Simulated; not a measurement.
## KTaO3: the effect of functional

The system is KTaO3.

```
Ta K O
1.0
     3.98830    0.00000    0.00000
     0.00000    3.98830    0.00000
     0.00000    0.00000    3.98830
Ta K O
1 1 3
Direct
  0.00000 0.00000 0.00000
  0.50000 0.50000 0.50000
  0.00000 0.00000 0.50000
  0.00000 0.50000 0.00000
  0.50000 0.00000 0.00000
```

Alike in all runs:

| Property | Result |
| --- | --- |
| Program | unnamed code |
| Task | band structure |
| Potentials or basis | all-electron LAPW, scalar-relativistic |
| Cutoff | 432 eV (chosen from the basis error) |
| Basis error allowed | 0.002 eV/atom |
| k mesh | 7 × 7 × 7 |
| Occupations | fermi-dirac, width 0.05 eV |
| Spin | no spin polarisation |

```csv
functional,gap on the mesh (eV),pressure (GPa)
PBEsol,2.20,-0.4
LDA,2.14,-5.5
r2SCAN,?,?
PBE,2.29,5.5
```

**Question.** What does the run with functional r2SCAN give?

**Answer.** gap on the mesh 2.70 eV; pressure 0.3 GPa.

Caveats: spin-orbit coupling is left out, which moves the levels of the heavy elements.

A k mesh can miss the band edges.

Timing: 4 timed runs behind this (inputs of 5 atoms) took 24 to 30 s of wall time each, on 4 threads of Intel Xeon at 2.5 GHz (Skylake/Cascade Lake). For example: PBE band structure, 24 s; r2SCAN band structure, 30 s. This isn't a like-for-like benchmark. The hosts were shared with other jobs. The program was a development build.
